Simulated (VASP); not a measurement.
The system is Mg3Sb2.

```
Sb Mg
1.0
     4.58200    0.00000    0.00000
    -2.29100    3.96813    0.00000
     0.00000    0.00000    7.24400
Sb Mg
2 3
Cartesian
  2.2910 1.3227 5.5417
  0.0000 2.6454 1.7023
  0.0000 0.0000 0.0000
  2.2910 1.3227 2.6803
  0.0000 2.6454 4.5637
```

* Program: VASP 6.6.1
* Task: relaxation of cell and atoms
* Functional: vdW-DF
* Potentials or basis: VASP PAW PBE potentials, release 64 (Sb, Mg)
* Cutoff: 600 eV
* k mesh: 7 × 7 × 4
* Occupations: fermi-dirac, width 0.05 eV
* Spin: no spin polarisation

At the start: pressure 2.3 GPa; volume 26.34 Å³/atom.

**Question.** Where does the relaxation end?

**Answer.** Over 10 steps the energy falls by 12.9 meV/atom and the volume is 27.50 Å³/atom (+4.4 %); space group P-3m1 (No. 164, to 0.05 Å).

Step by step:
```
step  energy change (eV)  largest force (eV/Å)  pressure (GPa)  volume (Å³)
   1              0.0000                0.4732            2.29       131.71
   2             -0.0596                0.1276           -0.28       139.00
   3             -0.0598                0.1424           -0.17       138.64
   4             -0.0622                0.1000           -0.09       138.22
   5             -0.0636                0.0412            0.03       137.62
   6             -0.0636                0.0355            0.05       137.57
   7             -0.0642                0.0119           -0.01       137.65
   8             -0.0643                0.0042           -0.04       137.71
   9             -0.0643                0.0048           -0.05       137.72
  10             -0.0643                0.0015            0.02       137.49
```

Final structure:
```yaml
crystal:
  lattice:
    - [4.63644, 0.00000, 0.00000]
    - [-2.31822, 4.01527, 0.00000]
    - [0.00000, 0.00000, 7.38545]
  atoms:
    - { symbol: Sb, position: [0.66667, 0.33333, 0.77153] }
    - { symbol: Sb, position: [0.33333, 0.66667, 0.22847] }
    - { symbol: Mg, position: [0.00000, 0.00000, 0.00000] }
    - { symbol: Mg, position: [0.66667, 0.33333, 0.36840] }
    - { symbol: Mg, position: [0.33333, 0.66667, 0.63160] }
```

Caveat: the PAW data sets were made with another functional, which shifts forces and pressure a little.

The vdW-DF cell relaxation behind this (5 atoms in its input) needed 17 min of wall time on one MPI rank of Intel Xeon Platinum 8375C (Ice Lake). Launch command: `mpirun -np 1 vasp_std > vasp.out`. The host was shared with other jobs, which can slow a run.
